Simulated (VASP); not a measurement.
# Ga2AsP: single point with PBEsol

Ga2AsP:

```
Ga P As
1.0
     1.96511    1.13456    6.41726
    -1.96511    1.13456    6.41726
     0.00000   -2.26911    6.41726
Ga P As
2 1 1
Cartesian
  0.0000 0.0000 19.2047
  0.0000 0.0000 9.6739
  0.0450 0.0000 12.0328
  0.0000 0.0000 2.4052
```

The cell comes from a database or a generator and needn't be the stable form of this composition.

The cell isn't the ideal one: one atom moved.

```
Program             : VASP 6.6.1
Task                : single point
Functional          : PBEsol
Potentials or basis : VASP PAW PBE potentials, release 64 (Ga_d, P, As)
Cutoff              : 520 eV
k mesh              : 9 × 9 × 9
Occupations         : gaussian, width 0.02 eV
Spin                : no spin polarisation
```

```json
{
 "Pressure": "-0.3 GPa",
 "Largest force": "0.416 eV/Å",
 "Band gap on the k mesh": "0.90 eV, direct"
}
```

Forces on the atoms (eV/Å):
```
Ga   0.379 -0.021 -0.013
Ga   0.024 -0.001  0.033
P   -0.416  0.021  0.005
As   0.013  0.000 -0.025
```

Stress tensor (GPa, compression positive):
```
-0.31 -0.41  0.28
-0.41 -0.35 -0.03
 0.28 -0.03 -0.30
```

Levels at points of the mesh, in eV from the valence-band top:
```csv
k point,band 14,band 15,band 16,band 17,band 18,band 19,band 20,band 21,band 22,band 23
"(0.00, 0.00, 0.00)",-1.42,-1.25,-0.15,-0.06,0.00,0.90,1.15,3.52,3.64,3.68
```

Wall time 28 min on 1 thread of Intel(R) Xeon(R) Platinum 8488C (Sapphire Rapids), on a shared host, peak memory 1 GiB.

Caveat: the PAW data sets were made with another functional, which shifts forces and pressure a little; an odd mesh through Γ misses points on the zone boundary, where band edges often lie.
